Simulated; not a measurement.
## Bi₂Te₂S, settings compared

The command:

```bash
dft run input.yaml --threads 1 --pin off --max-ram 2560MiB --backend cpu --events-out ev --progress --plain --runs-dir out
```

input.yaml:

```yaml
crystal:
  lattice:
    - [0.914185, -4.269743, 0.0]
    - [0.914185, -2.037003, -3.752514]
    - [9.513933, 4.269743, 0.0]
  atoms:
    - { symbol: Bi, position: [0.784, 0.608, 0.176] }
    - { symbol: Bi, position: [0.216, 0.392, 0.824] }
    - { symbol: Te, position: [0.576, 0.212, 0.364] }
    - { symbol: Te, position: [0.424, 0.788, 0.636] }
    - { symbol: S, position: [0.0, 0.0, 0.0] }
  symmetry: { tolerance: 0.0003 }
kpoints:
  mp_grid: { grid: [5, 5, 5], shift: [0, 0, 0] }
magnetization:
  spin_polarized: false
scf:
  occupations: { method: fermi_dirac }
hamiltonian:
  pseudopotentials: { kind: paw }
  xc: pbe
basis:
  ecutwfc: 420
output:
  forces: true
  stress: true
  eigenvalues: true
```

Origin of the cell: a database entry, scaled a little.

The smearing width isn't typed, so it takes its default of 0.1 eV.

Output of this run (shortened):

```
Warning: crystal.lattice misses the space group found at crystal.symmetry.tolerance 3.0e-4 in a digit that the deck types, which is why this is a warning: making the lattice exact moves one o […]
Pseudopotentials: kind: paw
Pseudopotential: Bi, paw, valence charge 15, recommended cutoff 420 eV (normal), Bi.paw
Pseudopotential: Te, paw, valence charge 16, recommended cutoff 420 eV (normal), Te.paw
Pseudopotential: S, paw, valence charge 6, recommended cutoff 420 eV (normal), S.paw
Functional definition: PBE
  exchange = pbe_x(kappa = kappa, mu = beta*pi^2/3)
  correlation = pbe_c(beta = beta)
Crystal: 5 atoms, lattice volume = 167.082 Å³
Basis set: ecut = 420 eV, 3285 PW (Γ), exchange–correlation on 60×60×144 points (8 copies of the dense FFT grid, shifted against one another)
Bands: 41, of which v1, the nominal top of the filled ones, is band 34 counted from 1 (33 counted from 0)
Symmetry: 12 space group operations
[… 8 lines left out …]
Initial density: superposition of atomic densities (neutral atoms: chi_scale 0, normalization atom), corrected by the library's trained network
Functional: x = pbe(κ = 0.804, μ = 0.219515), c = pbe(β = 0.066725)
SCF iter   1: F=—  HF=-39656.378071 eV  Δρ=1.29e-3  dr2=7.37e-3
SCF iter   2: F=—  HF=-39656.374001 eV  Δρ=5.94e-4  dr2=1.17e-3
SCF iter   3: F=—  HF=-39656.374140 eV  Δρ=3.55e-4  dr2=2.37e-4
SCF iter   4: F=—  HF=-39656.374317 eV  Δρ=1.68e-4  dr2=8.94e-5
SCF iter   5: F=—  HF=-39656.374344 eV  Δρ=6.43e-5  dr2=9.63e-6
SCF iter   6: F=—  HF=-39656.374351 eV  Δρ=1.18e-5  dr2=3.35e-7
SCF iter   7: F=-39656.374351 eV  HF=-39656.374351 eV  Δρ=4.30e-6  dr2=6.50e-8
SCF 1 converged in 7 iterations: F = -39656.374351 eV  dr2 = 6.50e-8
SCF converged after 7 iterations
Free energy (F): -39656.374351 eV
Harris-Foulkes:  -39656.374351 eV  (|F-HF|=3.02e-8)
Internal energy: -39656.370730 eV  (E = F + TS)
E sigma→0 (E₀):  -39656.372541 eV
Entropy (-TS):   -0.003621 eV (-0.724 meV/atom)
Fermi energy:    8.038368 eV
--- Per-component energies (eV) ---
  E_band       = -803.228999
  E_kinetic    = 1063.051713
  E_local      = -6003.001056  (includes V_loc(G=0)·N_el)
  E_nonlocal   = 530.520452
  E_hartree    = 2761.718599
  E_xc         = -646.081767
  E_vxc        = -580.776766  (∫ρ·V_xc dr)
  E_paw        = -31250.206029  (= ΣΔE_a)
  E_vpaw       = -1336.452102  (= ΣTr[D̂ρ^β])
  E_aug_tail   = -0.001223  (compensation charges beyond the density's cutoff)
  E_ewald      = -6112.371419
  E_smearing   = -0.003621  (= −TS)
  Σ components = -39656.374351   (vs F -39656.374351, Δ=0.00e0)
--- Forces (eV/Å), atoms counted from 1 ---
  atom   1  Bi     0.487650     0.104410     0.062124
  atom   2  Bi    -0.487650    -0.104410    -0.062124
  atom   3  Te    -0.841391    -0.180148    -0.107188
  atom   4  Te     0.841391     0.180148     0.107188
  atom   5  S      0.000000     0.000000     0.000000
  max |Σ_I F_I| component: 2.22e-16 eV/Å
--- Stress (GPa, compression-positive) ---
       -3.410916      -0.189752      -0.112902
       -0.189752      -2.565299      -0.024173
       -0.112902      -0.024173      -2.539054
  P = ⅓ Tr σ = -2.8384 GPa (-28.384 kbar)
```

The same input was run again with these changes:

1. `scf.initial_density.chi_scale` default → 0.0
2. `kpoints.mp_grid.grid` [5, 5, 5] → [3, 3, 3]
3. `scf.occupations.method` fermi_dirac → tetrahedron; `scf.mixing.preconditioner` default → ldos
4. `scf.occupations` { method: fermi_dirac } → { method: fixed }; `scf.max_iter` default → 100

```tsv
run	end	SCF iterations	P (GPa)	max force component (eV/Å)	moment (μB)	ΔE(σ→0) (meV/atom)
base	converged	7	-2.84	0.841	–	0
1	converged	8	-2.84	0.841	–	0.00
2	converged	8	-2.66	0.842	–	19.07
3	input refused	0	–	–	–	–
4	converged	8	-2.84	0.841	–	-0.15
```

Energies are compared only where functional, datasets, charge and starting cell are the same.

Not properties of the system: run 2 (too coarse or loose: `kpoints.mp_grid.grid` = [3, 3, 3]).

Caveats of the base run: no spin-orbit coupling, though heavy elements are present; the k mesh is coarse if the cell is a metal.

The base run took 8.2 s on 1 thread of Arm Neoverse V2, with other jobs on the host, peak memory 0.44 GiB, from the program's own first density.
